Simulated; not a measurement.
## HfCo: strain energy, fitted

HfCo, Pm-3m, a = 3.168 Å. The structure is a COD entry; whether it is the stable form wasn't checked. The program: r2SCAN, PAW, 500 eV, Γ-centred 16×16×16 mesh on 2 atoms, Gaussian smearing 0.10 eV; collinear spin, largest moment 1.4 μB. Series: equal strain along all axes, cell held, atoms fixed by symmetry; x is the strain in per cent. y is the free energy over the unstrained cell, V0 = 15.903 Å³/atom.

```tsv
x (%)	y (meV/atom)
-6.0	?
-4.0	124.52
-2.0	29.83
0.0	0.00
2.0	24.58
4.0	94.69
6.0	202.50
```

Question: Fit y = c2 x² + c3 x³ to the other rows, turn c2 into a modulus, and predict the missing energy.

Answer: Least squares on the rows shown. y = 6.8964 x² − 0.21532 x³. In eV per unit strain² c2 is 68.96; the stiffness is B for this strain (E = 9/2 B V0 ε², shape held): 2 × 68.96 × 160.2 / (9 × 15.903) = 154 GPa. The unstrained cell keeps some stress along the strain, worth a slope of -0.52 meV/atom per %, which the form leaves out. At x = -6.0 the fit asked for gives 294.78 meV/atom. The run gave 295.94 meV/atom, so the fit is 1.16 meV/atom too low, within twice the rms miss on the fitted rows (1.11 meV/atom).

The state reached may not be the lowest one. Spin–orbit coupling is left out, which can shift energies with elements as heavy as these.

Timing: 7 of the runs behind this (r2SCAN single point; inputs of 2 atoms) took 32 to 82 s of wall time each (median 42 s), on one thread of Arm Neoverse V1 or Intel Xeon 6975P-C (Granite Rapids). Launch command: `dft run input.yaml --threads 1 --pin off --max-ram 2560MiB --backend cpu --events-out ev --progress --plain --runs-dir out`. The hosts were shared with other jobs. The program was a development build.
